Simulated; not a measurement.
Perturbing La2S3

Base: a COD entry, ions relaxed with r2SCAN at fixed cell.

```xyz
20
Lattice="7.6600 0.0000 0.0000 0.0000 4.2200 0.0000 0.0000 0.0000 15.9500" Properties=species:S:1:pos:R:3 pbc="T T T"
La    1.1313    1.0550    3.2683
La    2.6987    3.1650   11.2433
La    4.9613    1.0550    4.7067
La    6.5287    3.1650   12.6817
La    5.8517    1.0550    8.6784
La    5.6383    3.1650    0.7034
La    2.0217    1.0550   15.2466
La    1.8083    3.1650    7.2716
S     0.1058    1.0550    6.2328
S     3.7242    3.1650   14.2078
S     3.9358    1.0550    1.7422
S     7.5542    3.1650    9.7172
S     1.1209    1.0550   12.4435
S     2.7091    3.1650    4.4685
S     4.9509    1.0550   11.4815
S     6.5391    3.1650    3.5065
S     2.8404    1.0550    9.0407
S     0.9896    3.1650    1.0657
S     6.6704    1.0550   14.8843
S     4.8196    3.1650    6.9093
```

Atoms are numbered from 1 in the order listed; like atoms form one site, named after its first atom.

All values are calculated (DFT, r2SCAN, plane waves and PAW, scalar-relativistic, 500 eV cutoff, Γ-centred 4×7×2 k-points, Fermi–Dirac smearing 0.02 eV), not measured.

(1) Variant: atom 13 (S) moved by 0.15 Å along (0.150, 0.000, 0.000) Å. What happens to the gradients (10²¹ V/m²)?

Results:

(1) 

```csv
site,atoms,V_zz base,η base,V_zz variant,η variant
La1,1,-7.58,0.48,-7.59,0.48
La2,2,-7.58,0.48,-9.35,0.38
La4,4,-7.58,0.48,-6.71,0.83
La6,6,-4.95,0.43,-4.90,0.29
La7,7,-4.95,0.43,-5.49,0.35
La8,8,-4.95,0.43,-5.01,0.48
S10,10,-3.73,0.20,-3.77,0.16
S11,11,-3.73,0.20,-3.73,0.19
S12,12,-3.73,0.20,-3.68,0.27
S13,13,3.38,0.76,3.06,0.92
S15,15,3.38,0.76,3.34,0.76
S17,17,-2.32,0.98,2.25,0.96
S18,18,-2.32,0.98,-2.28,0.98
S19,19,-2.32,0.98,-2.45,0.84
```

The largest change of V_zz along a kept axis is on La2, from -7.58 to -9.35. In per cent, |V_zz| changes by -11 to +23 on La, -10 to +6 on S (all sites that start above 0.5, bar those whose gradient vanishes or changes sign or whose main axis turns by over 40°). Where |V_zz| stays above 0.1 and the axes keep their order, η moves most on La4, from 0.48 to 0.83. On S17 the largest principal value lies along another axis in the second run, so the two V_zz can't be compared directly. The table leaves out 6 of the 20 sites, with |V_zz| up to 7.58; their tensors move by 0.04 at most along any direction. The statements above cover all sites. The number of symmetry-distinct sites goes from 5 to 20.

Without spin–orbit coupling (the program notes it for La) the gradients can shift by some per cent, and by up to a factor of two, as the program warns.
For the variant: The atoms aren't relaxed after the move (largest force 0.8 eV/Å).

Run times: of two timed runs behind this (inputs of 20 atoms), the shorter took 39 s of wall time and the longer 89 s, on 4 threads of AMD EPYC 9R45 (Zen 5). Launch command: `dft run input.yaml --threads 4 --pin off --max-ram 8192MiB --backend cpu --events-out ev --progress --plain --runs-dir out`. The hosts were shared with other jobs. The program was a development build.
